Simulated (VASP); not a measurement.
# CeO (Fm-3m) in VASP: a series of runs

One crystal, CeO, is run at these levels: PBE; tasks: single point.

All numbers are computed with VASP 6.6.1; they aren't measurements. Logs are shortened: lines on timing, memory, paths and dates and some standing lists are left out, and cuts for length are marked.

### 1 The structure

The structure is cubic, space group Fm-3m (No. 225). The conventional cell has a = 4.966 Å, b = 4.966 Å, c = 4.966 Å, α = 90.00°, β = 90.00°, γ = 90.00°. Around Ce (site symmetry m-3m) lie 6 O at 2.48 Å. O (site symmetry m-3m) has 6 Ce at 2.48 Å as nearest neighbours.

The cell comes from a database or a generator and needn't be the stable form of this composition.

### 2 Single point, PBE, collinear spin, ferromagnetic start

INCAR

```
PREC = Accurate
ENCUT = 450
EDIFF = 1E-6
ISMEAR = 0
SIGMA = 0.05
LREAL = Auto
LASPH = True
NELM = 100
ALGO = Normal
ISIF = 2
LWAVE = False
LCHARG = False
ISPIN = 2
MAGMOM = 1 0
LORBIT = 11
LMAXMIX = 6
GGA = PE
ADDGRID = False
```

KPOINTS

```
Automatic mesh
0
Gamma
  5 5 5
```

POSCAR

```
CeO
1.0
    0.0000000000      2.4831414422      2.4831414422
    2.4831414422      0.0000000000      2.4831414422
    2.4831414422      2.4831414422      0.0000000000
Ce O
1 1
Direct
    0.0000000000      0.0000000000      0.0000000000
    0.5000000000      0.5000000000      0.5000000000
```

Potentials or basis: VASP PAW PBE potentials, release 64 (Ce, O_s).

Launch:

```
> cat potpaw_PBE.64/Ce/POTCAR potpaw_PBE.64/O_s/POTCAR > POTCAR
> mpirun -np 1 vasp_std > vasp.out
```

OUTCAR:

```text
PREC = Accurate
   ENCUT = 450
   EDIFF = 1E-6
   ISMEAR = 0
   LREAL = Auto
   LASPH = True
   NELM = 100
   ISIF = 2
   ISPIN = 2
   LORBIT = 11
   GGA = PE

 Found     10 irreducible k-points:

 Following reciprocal coordinates:
            Coordinates               Weight
  0.000000  0.000000  0.000000      1.000000
  0.200000  0.000000  0.000000      8.000000
  0.400000  0.000000  0.000000      8.000000
  0.200000  0.200000  0.000000      6.000000
  0.400000  0.200000  0.000000     24.000000
 -0.400000  0.200000  0.000000     24.000000
   k-points           NKPTS =     10   k-points in BZ     NKDIM =     10   number of bands    NBANDS=     14
   number of dos      NEDOS =    301   number of ions     NIONS =      2
   total plane-waves  NPLWV =  13824
   dimension x,y,z NGX =    24 NGY =   24 NGZ =   24
   dimension x,y,z NGXF=    48 NGYF=   48 NGZF=   48
   ions per type =               1   1
   NGX,Y,Z   is equivalent  to a cutoff of  11.36, 11.36, 11.36 a.u.
   NGXF,Y,Z  is equivalent  to a cutoff of  22.72, 22.72, 22.72 a.u.
 SYSTEM =  unknown system
   PREC   = accura    normal or accurate (medium, high low for compatibility)
   ISTART =      0    job   : 0-new  1-cont  2-samecut
   ICHARG =      2    charge: 1-file 2-atom 10-const
   ISPIN  =      2    spin polarized calculation?
   LNONCOLLINEAR =      F non collinear calculations
   LSORBIT =      F    spin-orbit coupling
   LASPH  =      T    aspherical Exc in radial PAW
   ENCUT  =  450.0 eV  33.07 Ry    5.75 a.u.   6.07  6.07  6.07*2*pi/ulx,y,z
   NELM   =    100;   NELMIN=  2; NELMDL= -5     # of ELM steps
   EDIFF  = 0.1E-05   stopping-criterion for ELM
   LREAL  =      T    real-space projection
   EDIFFG = 0.1E-04   stopping-criterion for IOM
   NSW    =      0    number of steps for IOM
   IBRION =     -1    ionic relax: 0-MD 1-quasi-New 2-CG
   NFREE  =      0    steps in history (QN), initial steepest desc. (CG)
   ISIF   =      2    stress and relaxation
   ISYM   =      2    0-nonsym 1-usesym 2-fastsym
   POTIM  = 0.5000    time-step for ionic-motion
   TEBEG  =    0.0;   TEEND  =   0.0 temperature during run
   PSTRESS=    0.0 pullay stress
   NELECT =      18.0000    total number of electrons
   NUPDOWN=      -1.0000    fix difference up-down
   EMIN   =  10.00;   EMAX   =-10.00  energy-range for DOS
   EFERMI =   0.00;   METHOD = LEGACY
   ISMEAR =     0;   SIGMA  =   0.05  broadening in eV -4-tet -1-fermi 0-gaus
   EFERMI_NEDOS =   21; number of points for ismear=-14 and -15
   IALGO  =     38    algorithm
   IMIX   =      4    mixing-type and parameters
     AMIX     =   0.40;   BMIX     =  1.00
     AMIX_MAG =   1.60;   BMIX_MAG =  1.00
  volume/ion in A,a.u.               =      15.31       103.32
  Fermi-wavevector in a.u.,A,eV,Ry     =   1.371369  2.591511 25.587823  1.880652
  Thomas-Fermi vector in A             =   2.497072
   LORBIT       =     11    0 simple, 1 ext, 2 COOP (PROOUT), +10 PAW based schemes
   GGA     = PE    functional components
   LHFCALC =     F    Hartree Fock is set to
   AEXX    =    0.0000 exact exchange contribution
   IVDW    =     0    specifies the selected vdW correction
   LEPSILON=     F    determine dielectric tensor
   LRPA    =     F    only Hartree local field effects (RPA)
 spin polarized calculation
 Gauss-broadening in eV      SIGMA  =   0.05
  energy-cutoff  :      450.00
  volume of cell :       30.62
 maximum number of plane-waves:       678
   NGX = 13   NGY = 13   NGZ = 13

 number of electron      17.9999993 magnetization       0.5072520

 Free energy of the ion-electron system (eV)
  ---------------------------------------------------
  ext. energy  EPLUGINS =         0.00000000
  ---------------------------------------------------
  free energy    TOTEN  =       -16.64642744 eV

  energy without entropy =      -16.64198700  energy(sigma->0) =      -16.64420722

 E-fermi :  10.3948     XC(G=0): -11.8555

 val. band max:       10.3574734277   @ k =  -0.4000   0.2000   0.0000
 cond. band min:      10.3976135462   @ k =  -0.4000   0.4000   0.2000
 fundamental gap:      0.0401401185
 Fermi energy:        10.3947834937

 spin component 1

 k-point     1 :       0.0000    0.0000    0.0000
  band No.  band energies     occupation
      1     -24.7594      1.00000
      2      -9.0783      1.00000
      3      -6.5284      1.00000
      4      -6.5284      1.00000
      5      -6.5284      1.00000
      6       5.5480      1.00000
      7       5.5480      1.00000
      8       5.5480      1.00000
      9       9.9911      1.00000
     10      11.1173      0.00000
     11      11.1173      0.00000
     12      11.1173      0.00000
     13      11.2630      0.00000
     14      11.2985      0.00000

 k-point     2 :       0.2000    0.0000    0.0000
  band No.  band energies     occupation
      1     -24.6269      1.00000
      2      -9.9832      1.00000
      3      -6.5844      1.00000
      4      -6.5844      1.00000
      5      -6.0251      1.00000
      6       4.7634      1.00000
      7       5.0086      1.00000
      8       5.0086      1.00000
      9       9.7279      1.00000
     10      10.6807      0.00000
     11      10.6807      0.00000
     12      10.9570      0.00000
     13      11.0798      0.00000
     14      11.0811      0.00000

 k-point     3 :       0.4000    0.0000    0.0000
  band No.  band energies     occupation
      1     -24.3993      1.00000
      2     -11.0872      1.00000
      3      -6.6712      1.00000
      4      -6.6712      1.00000
      5      -5.5763      1.00000
      6       3.7708      1.00000
      7       4.2815      1.00000
      8       4.2815      1.00000
      9      10.1521      1.00000
     10      10.5375      0.00003
     11      10.5375      0.00003
     12      10.9076      0.00000
     13      10.9084      0.00000
     14      10.9084      0.00000

 k-point     4 :       0.2000    0.2000    0.0000
  band No.  band energies     occupation
      1     -24.5853      1.00000
      2      -9.9147      1.00000
      3      -6.8290      1.00000
      4      -6.8290      1.00000
      5      -6.0771      1.00000
      6       4.3291      1.00000
      7       5.6154      1.00000
      8       5.6154      1.00000
      9       9.1580      1.00000
     10      10.7477      0.00000
     11      10.7477      0.00000
     12      10.8753      0.00000
     13      10.8931      0.00000
     14      11.0134      0.00000

 k-point     5 :       0.4000    0.2000    0.0000
  band No.  band energies     occupation
      1     -24.3909      1.00000
      2     -10.5574      1.00000
      3      -7.0832      1.00000
      4      -6.9733      1.00000
      5      -6.2443      1.00000
      6       4.6044      1.00000
      7       5.0446      1.00000
      8       5.2000      1.00000
      9       9.2945      1.00000
     10      10.6123      0.00000
     11      10.6232      0.00000
     12      10.7422      0.00000
     13      10.8591      0.00000
     14      10.9262      0.00000

 k-point     6 :      -0.4000    0.2000    0.0000
  band No.  band energies     occupation
      1     -24.3118      1.00000
      2     -10.8999      1.00000
      3      -7.4592      1.00000
      4      -6.8304      1.00000
      5      -5.9409      1.00000
      6       4.1961      1.00000
      7       4.4917      1.00000
      8       5.3255      1.00000
      9      10.2648      0.99988
     10      10.3575      0.85435
     11      10.5444      0.00001
     12      10.7573      0.00000
     13      10.8519      0.00000
     14      10.9159      0.00000

 [... further k-points ...]

 spin component 2

 k-point     1 :       0.0000    0.0000    0.0000
  band No.  band energies     occupation
      1     -24.5407      1.00000
      2      -9.0869      1.00000
      3      -6.3436      1.00000
      4      -6.3436      1.00000
      5      -6.3436      1.00000
      6       5.5618      1.00000
      7       5.5618      1.00000
      8       5.5618      1.00000
      9      10.3184      0.98468
     10      11.3687      0.00000
     11      11.3687      0.00000
     12      11.3803      0.00000
     13      11.3803      0.00000
     14      11.3803      0.00000

 k-point     2 :       0.2000    0.0000    0.0000
  band No.  band energies     occupation
      1     -24.4060      1.00000
      2      -9.9516      1.00000
      3      -6.3991      1.00000
      4      -6.3991      1.00000
      5      -5.8871      1.00000
      6       4.7919      1.00000
      7       5.0198      1.00000
      8       5.0198      1.00000
      9       9.9973      1.00000
     10      10.9082      0.00000
     11      10.9082      0.00000
     12      11.2757      0.00000
     13      11.3934      0.00000
     14      11.3974      0.00000

 k-point     3 :       0.4000    0.0000    0.0000
  band No.  band energies     occupation
      1     -24.1744      1.00000
      2     -11.0356      1.00000
      3      -6.4852      1.00000
      4      -6.4852      1.00000
      5      -5.4686      1.00000
      6       3.8144      1.00000
      7       4.2906      1.00000
      8       4.2906      1.00000
      9      10.4589      0.03480
     10      10.7864      0.00000
     11      10.7864      0.00000
     12      11.2344      0.00000
     13      11.2344      0.00000
     14      11.2529      0.00000

 k-point     4 :       0.2000    0.2000    0.0000
  band No.  band energies     occupation
      1     -24.3638      1.00000
      2      -9.8871      1.00000
      3      -6.6481      1.00000
      4      -6.6481      1.00000
      5      -5.9331      1.00000
      6       4.3477      1.00000
      7       5.6295      1.00000
      8       5.6295      1.00000
      9       9.3530      1.00000
     10      11.0001      0.00000
     11      11.0001      0.00000
     12      11.1370      0.00000
     13      11.1995      0.00000
     14      11.2977      0.00000

 k-point     5 :       0.4000    0.2000    0.0000
  band No.  band energies     occupation
      1     -24.1660      1.00000
      2     -10.5146      1.00000
      3      -6.9041      1.00000
      4      -6.7931      1.00000
      5      -6.1272      1.00000
      6       4.6298      1.00000
      7       5.0650      1.00000
      8       5.2118      1.00000
      9       9.4885      1.00000
     10      10.8726      0.00000
     11      10.8945      0.00000
     12      11.0522      0.00000
     13      11.1379      0.00000
     14      11.2679      0.00000

 k-point     6 :      -0.4000    0.2000    0.0000
  band No.  band energies     occupation
      1     -24.0854      1.00000
      2     -10.8532      1.00000
      3      -7.2860      1.00000
      4      -6.6468      1.00000
      5      -5.8271      1.00000
      6       4.2277      1.00000
      7       4.5006      1.00000
      8       5.3466      1.00000
      9      10.5512      0.00000
     10      10.6373      0.00000
     11      10.7850      0.00000
     12      11.0433      0.00000
     13      11.1742      0.00000
     14      11.2648      0.00000

 [... further k-points ...]

------------------------ aborting loop because EDIFF is reached ----------------------------------------

  FORCE on cell =-STRESS in cart. coord.  units (eV):
  Direction    XX          YY          ZZ          XY          YZ          ZX
  --------------------------------------------------------------------------------------
  -------------------------------------------------------------------------------------
  Total        0.3750385      0.3750385      0.3750385     -0.0000000     -0.0000000     -0.0000000
  in kB       19.6223995     19.6223995     19.6223995     -0.0000000     -0.0000000     -0.0000000
  external PRESSURE =      19.6223995 kB  Pullay stress =       0.0000000 kB

 VOLUME and BASIS-vectors are now :
 -----------------------------------------------------------------------------
  energy-cutoff  :      450.00
  volume of cell :       30.62
      direct lattice vectors                 reciprocal lattice vectors
     0.000000000  2.483141442  2.483141442    -0.201357841  0.201357841  0.201357841
     2.483141442  0.000000000  2.483141442     0.201357841 -0.201357841  0.201357841
     2.483141442  2.483141442  0.000000000     0.201357841  0.201357841 -0.201357841

 POSITION                                       TOTAL-FORCE (eV/Angst)
 -----------------------------------------------------------------------------------
      0.00000      0.00000      0.00000         0.000000      0.000000     -0.000000
      2.48314      2.48314      2.48314        -0.000000     -0.000000      0.000000
 -----------------------------------------------------------------------------------
    total drift:                                0.000000     -0.000000      0.000000

  FREE ENERGIE OF THE ION-ELECTRON SYSTEM (eV)
  ---------------------------------------------------
  free  energy   TOTEN  =       -16.6464274372 eV

  energy  without entropy=      -16.6419870043  energy(sigma->0) =      -16.64420722

 total charge

# of ion       s       p       d       f       tot
--------------------------------------------------
    1        2.012   5.726   0.971   1.119   9.828
    2        1.787   4.118   0.000   0.000   5.905
--------------------------------------------------
tot          3.799   9.844   0.971   1.119  15.733

 magnetization (x)

# of ion       s       p       d       f       tot
--------------------------------------------------
    1       -0.001   0.002   0.019   0.443   0.463
    2       -0.000  -0.015   0.000   0.000  -0.015
--------------------------------------------------
tot         -0.001  -0.013   0.019   0.443   0.448
```

Wall time 11 s (1 thread of Intel Xeon 6975P-C (Granite Rapids), shared host); peak memory 0.16 GiB.

The run converged, but some of its settings lie outside the range that counts as converged, so its numbers aren't taken as properties of the crystal.

Results:

```
Free energy                                           : -16.6464 eV
Pressure                                              : 2.0 GPa
Band gap on the k mesh                                : none (metal or under the smearing width)
Net moment                                            : 0.51 μB per cell
Site moments                                          : Ce +0.46; O -0.01 μB
Valence electrons inside the program's atomic spheres : Ce 9.83; O 5.91
```

Caveat: the k mesh is coarse (spacing up to 0.44 Å⁻¹), so the values aren't converged; the magnetic or orbital state may not be the lowest; spin-orbit coupling is left out, which moves the levels of the heavy elements; without U or exact exchange the f levels are misplaced, which can close gaps and shift moments and volumes.

### 3 Single point, PBE, collinear spin, ferromagnetic start

Changes to INCAR since step 2:

```diff
@@ -2,6 +2,6 @@
 ENCUT = 450
-EDIFF = 1E-6
+EDIFF = 0.01
 ISMEAR = 0
 SIGMA = 0.05
-LREAL = Auto
+LREAL = False
 LASPH = True
```

KPOINTS is that of step 2.

POSCAR is that of step 2.

Potentials or basis: VASP PAW PBE potentials, release 64 (Ce, O_s).

Launch:

```
> cat potpaw_PBE.64/Ce/POTCAR potpaw_PBE.64/O_s/POTCAR > POTCAR
> mpirun -np 1 vasp_std > vasp.out
```

Wall time 4.6 s (1 thread of Intel Xeon 6975P-C (Granite Rapids), shared host); peak memory 0.15 GiB.

These settings aren't checked as converged: the numbers below hold their error.

What came out:

```yaml
Free_energy: -16.6458 eV
Pressure: 6.6 GPa
Band_gap_on_the_k_mesh: none (metal or under the smearing width)
Net_moment: 0.53 μB per cell
Site_moments: Ce +0.47; O -0.02 μB
Valence_electrons_inside_the_program's_atomic_spheres: Ce 9.84; O 5.91
```

Caveat: the k mesh is coarse (spacing up to 0.44 Å⁻¹), so the values aren't converged; the magnetic or orbital state may not be the lowest; spin-orbit coupling is left out, which moves the levels of the heavy elements; without U or exact exchange the f levels are misplaced, which can close gaps and shift moments and volumes.

### 4 Single point, PBE, collinear spin, ferromagnetic start

Changes to INCAR since step 3:

```diff
@@ -2,3 +2,3 @@
 ENCUT = 450
-EDIFF = 0.01
+EDIFF = 0.001
 ISMEAR = 0
```

KPOINTS is that of step 3.

POSCAR is that of step 3.

Launch:

```
> cat potpaw_PBE.64/Ce/POTCAR potpaw_PBE.64/O_s/POTCAR > POTCAR
> mpirun -np 1 vasp_std > vasp.out
```

Wall time 5.1 s (1 thread of Intel Xeon 6975P-C (Granite Rapids), shared host); peak memory 0.15 GiB.

These settings aren't checked as converged: the numbers below hold their error.

Results:

* Free energy: -16.6464 eV
* Pressure: 1.6 GPa
* Band gap on the k mesh: none (metal or under the smearing width)
* Net moment: 0.51 μB per cell
* Site moments: Ce +0.47; O -0.01 μB
* Valence electrons inside the program's atomic spheres: Ce 9.83; O 5.91

Caveat: the k mesh is coarse (spacing up to 0.44 Å⁻¹), so the values aren't converged; the magnetic or orbital state may not be the lowest; spin-orbit coupling is left out, which moves the levels of the heavy elements; without U or exact exchange the f levels are misplaced, which can close gaps and shift moments and volumes.

### 5 The reference run

An earlier run on the cell as given: functional PBE; potentials or basis VASP PAW PBE potentials, release 64 (Ce, O); cutoff 520 eV; k mesh 9 × 9 × 9; occupations fermi-dirac, width 0.05 eV; collinear spin, ferromagnetic start; starting moments [1.0, 0.0] μB.

* Pressure: 1.6 GPa
* Band gap on the k mesh: none (metal or under the smearing width)
* Net moment: 0.00 μB per cell
* Valence electrons inside the program's atomic spheres: Ce 9.83; O 4.99
